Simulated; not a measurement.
Input and output of a band-structure calculation on a 7-atom cell of Nb2O5 (C2/m) from a materials database (a plane-wave code, PBE). Cell and atoms come from a relaxation with r2SCAN.

Input file:
```yaml
crystal:
  lattice:
    - [6.4472966702, -1.9119270036, 0.0076663148]
    - [6.4472966702, 1.9119270036, 0.0076663148]
    - [-0.0535720826, 0.0, 3.9822564763]
  atoms:
    - { symbol: Nb, position: [0.8536493279, 0.8536493279, 0.9334856535] }
    - { symbol: Nb, position: [0.1463506721, 0.1463506721, 0.0665143465] }
    - { symbol: O, position: [0.8512226855, 0.8512226855, 0.4879360904] }
    - { symbol: O, position: [0.1487773145, 0.1487773145, 0.5120639096] }
    - { symbol: O, position: [0.0, 0.0, 0.0] }
    - { symbol: O, position: [0.6847881257, 0.6847881257, 0.0039929811] }
    - { symbol: O, position: [0.3152118743, 0.3152118743, 0.9960070189] }
kpoints:
  mp_grid: { grid: [8, 8, 6] }
  band_path:
    path:
      - [[0.0, 0.0, 0.0], [-0.2719883179895, 0.2719883179895, -3.016532271246e-18]]
      - [[-0.7280116820105, -0.2719883179895, -2.649394068439e-17], [-0.5, -0.5, -2.429012096179e-17], [0.0, 0.0, 0.0], [-0.5, -0.5, 0.5], [-0.7288846746046, -0.2711153253954, 0.5]]
      - [[-0.2711153253954, 0.2711153253954, 0.5], [1.464194288496e-19, 5.286156295036e-20, 0.5], [0.0, 0.0, 0.0]]
      - [[-0.5, 2.503154491241e-17, 0.5], [0.0, 0.0, 0.0], [-0.5, 2.466704981605e-17, -1.462497001959e-17]]
    npoints: 10
hamiltonian:
  xc: pbe
scf:
  occupations: { method: fermi_dirac, width: 0.02 }
  n_extra_bands: 5
output:
  forces: true
  stress: true
  eigenvalues: true
```

Command: `dft run input.yaml --threads 2 --pin off --max-ram 29491MiB --backend cpu --events-out ev --progress --plain --runs-dir out`. It took 11 s on 2 threads of AMD EPYC 7R13 Processor (Zen 3) (shared host); peak host memory 0.68 GiB.

The output, standing remarks left out:
```
Pseudopotential: Nb, paw, valence charge 13, recommended cutoff 420 eV (normal)
Pseudopotential: O, paw, valence charge 6, recommended cutoff 420 eV (normal)
Functional definition: PBE
Crystal: 7 atoms, lattice volume = 98.178 Å³
Basis set: ecut = 420 eV, 1943 PW (Γ)
Bands: 33, of which v1, the nominal top of the filled ones, is band 28 counted from 1 (27 counted from 0)
Symmetry: 4 space group operations
Space group: C2/m (ITA 12)
k-points: 114 of 384
preconditioner: auto → Resta (q_TF=auto, 2.485 Å⁻¹)  ε∞=6.4  [insulator: Δε(μ)=2.290 eV  σ=0.020 eV  ℏωp=23.7 eV]
NSCF: frozen V_eff on 94 k-points
Free energy (F): -11948.012333 eV
Fermi energy:    7.502656 eV
--- Forces (eV/Å), atoms counted from 1 ---
  atom   1  Nb    -0.02825      0.00000      0.16747
  atom   2  Nb      0.02825      0.00000    -0.16747
  atom   3  O       0.03966      0.00000    -0.22196
  atom   4  O     -0.03966      0.00000      0.22196
  atom   5  O       0.00000      0.00000      0.00000
  atom   6  O     -0.06651      0.00000    -0.01961
  atom   7  O       0.06651      0.00000      0.01961
--- Stress (GPa, compression-positive) ---
        3.674705       0.000000       0.039090
        0.000000       3.312106       0.000000
        0.039088       0.000000       4.509442
  P = ⅓ Tr σ = 3.8321 GPa (38.321 kbar)
--- Band table (eV; the first three rows and the last of 114) ---
  k-point 0: bands = […, 4.8648, 4.9057, 5.1152, 5.2983, 5.3871, 5.6126, 8.8940, 9.2464, 9.5371, 10.7901, …]
  k-point 1: bands = […, 4.6904, 4.8564, 5.0187, 5.0712, 5.0997, 5.5207, 9.2867, 9.7296, 10.0221, 11.0086, …]
  k-point 2: bands = […, 4.3290, 4.4610, 4.6775, 5.0766, 5.1766, 5.9495, 9.8395, 10.6290, 10.9253, 11.5319, …]
  k-point 113: bands = […, 4.0305, 4.7296, 4.8324, 4.8844, 5.2983, 6.1921, 9.7777, 11.0353, 11.2070, 11.6018, …]
```

The rows of the band table are 0: (0, 0, 0) = Γ, 1: (0, 0, 1/6), 2: (0, 0, 1/3), 113: (-1/2, -1/2, -1/2) = M₂.

Levels along the path, in eV from the valence top (v1 is the last filled band, c1 the first empty one):
```tsv
point	distance (1/Å)	v3	v2	v1	c1	c2
Γ	0.00	-1.03	-0.94	-0.71	2.57	2.92
·	0.45	-0.96	-0.89	-0.88	2.97	3.13
C	0.89	-1.03	-1.00	-0.92	2.84	2.95
C₂	0.89	-1.03	-1.00	-0.92	2.84	2.95
·	1.19	-1.14	-0.90	-0.89	2.73	2.97
·	1.57	-1.17	-0.99	-0.81	2.37	2.90
Y₂	1.64	-1.17	-1.00	-0.81	2.33	2.94
·	1.84	-1.08	-1.01	-0.77	2.40	3.03
·	2.08	-1.03	-0.94	-0.71	2.56	2.93
Γ	2.13	-1.03	-0.94	-0.71	2.57	2.92
·	2.50	-1.23	-1.21	-0.60	3.02	3.64
·	2.96	-1.44	-1.04	-0.14	3.45	4.68
M₂	3.05	-1.44	-1.03	-0.13	3.45	4.71
·	3.35	-0.80	-0.60	-0.15	3.14	4.33
·	3.73	-0.38	-0.14	-0.08	3.00	4.35
D	3.80	-0.41	-0.11	-0.05	3.03	4.37
D₂	3.80	-0.41	-0.11	-0.05	3.03	4.37
·	4.07	-0.61	-0.18	-0.05	3.02	4.30
·	4.52	-1.33	-1.02	-0.17	3.50	4.70
A	4.70	-1.29	-1.12	-0.19	3.69	4.69
·	4.93	-1.25	-1.14	-0.34	3.55	4.38
·	5.33	-1.25	-0.97	-0.88	2.73	3.11
Γ	5.48	-1.03	-0.94	-0.71	2.57	2.92
L₂	5.48	-0.43	-0.15	0.00	2.96	4.43
·	5.72	-0.51	-0.26	-0.11	2.94	4.34
·	6.30	-1.12	-0.94	-0.80	3.00	3.57
Γ	6.65	-1.03	-0.94	-0.71	2.57	2.92
·	6.82	-0.93	-0.92	-0.76	2.68	3.04
·	7.25	-1.03	-0.92	-0.90	2.76	3.03
V₂	7.50	-1.06	-0.99	-0.90	2.69	3.05
```

PBE gives an indirect gap of 2.33 eV, from L₂ to Y₂; the least direct gap is 2.96 eV at L₂. Edges are sought over the mesh and the listed points. With the atoms held, the mean pressure is +3.83 GPa (compression positive). The largest force is 0.23 eV/Å.

No spin polarisation and no zero-point or thermal motion.

The runs are scalar-relativistic, without spin-orbit coupling.
